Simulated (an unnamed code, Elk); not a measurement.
## Do two all-electron codes agree on Li2Se?

```yaml
crystal:
  lattice:
    - [0.00000, 3.00250, 3.00250]
    - [3.00250, 0.00000, 3.00250]
    - [3.00250, 3.00250, 0.00000]
  atoms:
    - { symbol: Li, position: [0.25000, 0.25000, 0.25000] }
    - { symbol: Li, position: [0.75000, 0.75000, 0.75000] }
    - { symbol: Se, position: [0.00000, 0.00000, 0.00000] }
```

Atoms are numbered in the order listed.

The cell is COD entry 1011373, as deposited and not checked against the literature; nothing was relaxed.

Levels of theory: DFT, PBE, all-electron LAPW, scalar-relativistic (unnamed code); DFT, PBE, all-electron APW+lo, Dirac cores, scalar-relativistic bands (Elk 11.2.3 with local patches).

For LAPW: a Γ-centred 9×9×9 k mesh, Fermi–Dirac smearing of 0.03 eV, basis error target 1 meV/atom, no spin polarisation. Elk uses a Γ-centred 8×8×8 k mesh, Fermi–Dirac smearing of 0.0136 eV, R·Kmax = 8 on the mean sphere radius, lmax = 10.

Levels are in eV from the valence-band top of each run, named by the unnamed code's filling and matched by band index.

Task: Give the gap or its absence and band levels at some symmetry points as each program finds them.

Result: Gap: 2.98 eV, indirect from Γ to X (0.5, 0, 0.5).
| quantity | unnamed code | Elk | difference |
| --- | --- | --- | --- |
| band gap (eV) | 2.980 | 2.989 | +0.009 |
| third level below zero at W (0.500, 0.250, 0.750) | -1.897 | -1.895 | +0.002 |
| highest filled level at W (0.500, 0.250, 0.750) | -1.749 | -1.746 | +0.003 |
| lowest empty level at W (0.500, 0.250, 0.750) | 5.155 | 5.163 | +0.008 |
| third level below zero at X (0.500, 0.000, 0.500) | -2.275 | -2.272 | +0.003 |
| highest filled level at X (0.500, 0.000, 0.500) | -1.433 | -1.431 | +0.002 |
| lowest empty level at X (0.500, 0.000, 0.500) | 2.980 | 2.989 | +0.009 |
| lowest empty level at Γ (0.000, 0.000, 0.000) | 3.379 | 3.388 | +0.009 |

Task: How closely do the listed levels (all under 8 eV) agree, and where least?

Result: On average within 5 meV; the largest difference is 9 meV, for the lowest empty level at X (0.500, 0.000, 0.500). Mesh, smearing or basis can differ between the runs, so the differences give a measure of numerical error and don't rank the programs.

Wall time with 3 atoms in the input: unnamed code, 9.6 s, on one thread (processor not recorded). The unnamed code was a development build.
